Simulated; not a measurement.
CdS (Greenockite): equation of state with r2SCAN

Crystal: CdS (Greenockite).

```xyz
4
Lattice="4.1500 0.0000 0.0000 -2.0750 3.5940 0.0000 0.0000 0.0000 6.7370" Properties=species:S:1:pos:R:3 pbc="T T T"
Cd    2.0750    1.1980    3.3685
Cd    0.0000    2.3960    0.0000
S     2.0750    1.1980    5.8949
S     0.0000    2.3960    2.5264
```

| Item | Value |
| --- | --- |
| Program | unnamed code |
| Task | equation of state |
| Functional | r2SCAN |
| Potentials or basis | all-electron LAPW, scalar-relativistic |
| Basis error allowed | 0.002 eV/atom |
| k mesh | 7 × 7 × 4 |
| Occupations | fermi-dirac, width 0.05 eV |
| Spin | no spin polarisation |

| Quantity | Value |
| --- | --- |
| Equilibrium volume | 25.39 Å³/atom |
| Bulk modulus at fixed shape and positions | 60 GPa |
| Pressure derivative of the bulk modulus | 4.5 |

Energy against volume, from the lowest point:
| volume (Å³/atom) | energy (meV/atom) |
| --- | --- |
| 23.614 | 26.48 |
| 24.116 | 12.94 |
| 24.618 | 4.34 |
| 25.121 | 0.19 |
| 25.623 | 0.00 |
| 26.126 | 3.38 |
| 26.628 | 9.96 |

All runs of the series together: 2.8 min on 2 threads of Arm Neoverse V1, on a shared host.

Caveat: the cell was scaled at fixed shape and fractional positions, which overstates the stiffness of a crystal with free parameters, most of all of layers and chains.
